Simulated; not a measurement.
Crystal: EuFe2As2.

```
Eu As Fe
1.0
     0.00000    2.77730    6.02950
     2.74915    0.00000    6.02950
     2.74915    2.77730    0.00000
Eu As Fe
1 2 2
Direct
  0.00000 0.00000 0.00000
  0.63680 0.63680 0.36320
  0.36320 0.36320 0.63680
  0.25000 0.25000 0.25000
  0.75000 0.75000 0.75000
```

- Program: an electronic-structure code
- Task: relaxation of cell and atoms
- Functional: PBE
- Dispersion: D4
- Potentials or basis: built-in PAW
- Cutoff: 420 eV (not typed: the program's choice for these potentials)
- k mesh: 7 × 7 × 7
- Occupations: fermi-dirac, width 0.05 eV
- Spin: collinear spin, ferromagnetic start
- Starting moments: [7.0, 0.0, 0.0, 3.0, 3.0] μB

At the start: volume 18.41 Å³/atom.

**Question.** Where does the relaxation end?

**Answer.** It ends after 10 steps and the volume is 16.25 Å³/atom (-11.8 %); space group I4/mmm (No. 139, to 0.05 Å); moment 6.80 μB per cell.

The path:
```tsv
step	energy change (eV)	largest force (eV/Å)	volume (Å³)
1	0.0000	0.7664	92.07
2	-0.2170	0.7950	83.02
3	-0.2807	0.1609	83.62
4	-0.3366	0.0918	83.11
5	-0.3849	0.4783	82.37
6	-0.4037	0.0526	81.97
7	-0.4059	0.0052	80.92
8	-0.4061	0.0096	81.25
9	-0.4062	0.0002	81.23
10	-0.4028	0.0006	81.23
```

Final structure:
```xyz
5
Lattice="0.0000 2.7923 5.2092 2.7923 0.0000 5.2092 2.7923 2.7923 0.0000" Properties=species:S:1:pos:R:3 pbc="T T T"
Eu    0.0000    0.0000    0.0000
As    2.7923    2.7923    6.6401
As    2.7923    2.7923    3.7782
Fe    1.3961    1.3962    2.6046
Fe    4.1884    4.1885    7.8138
```

Caveat: the plane-wave basis is chosen anew once the cell has moved, so the energies of steps on either side of that aren't comparable; the volume moved by -12 % from the deposited cell, more than functionals usually miss; without U or exact exchange the f levels are misplaced, which can close gaps and shift moments and volumes; only a ferromagnetic start was run, and an antiferromagnetic order may lie lower in energy; pairwise dispersion overbinds metals, which lowers pressure and volume.

The PBE+D4 cell relaxation behind this (5 atoms in its input) took 96 s on 2 threads of AMD EPYC 9R45 (Zen 5), with a peak memory of 1 GiB. Command: `dft run input.yaml --threads 2 --pin off --max-ram 5632MiB --backend cpu --events-out ev --progress --plain --runs-dir out`. The host was shared with other jobs. The program was a development build.
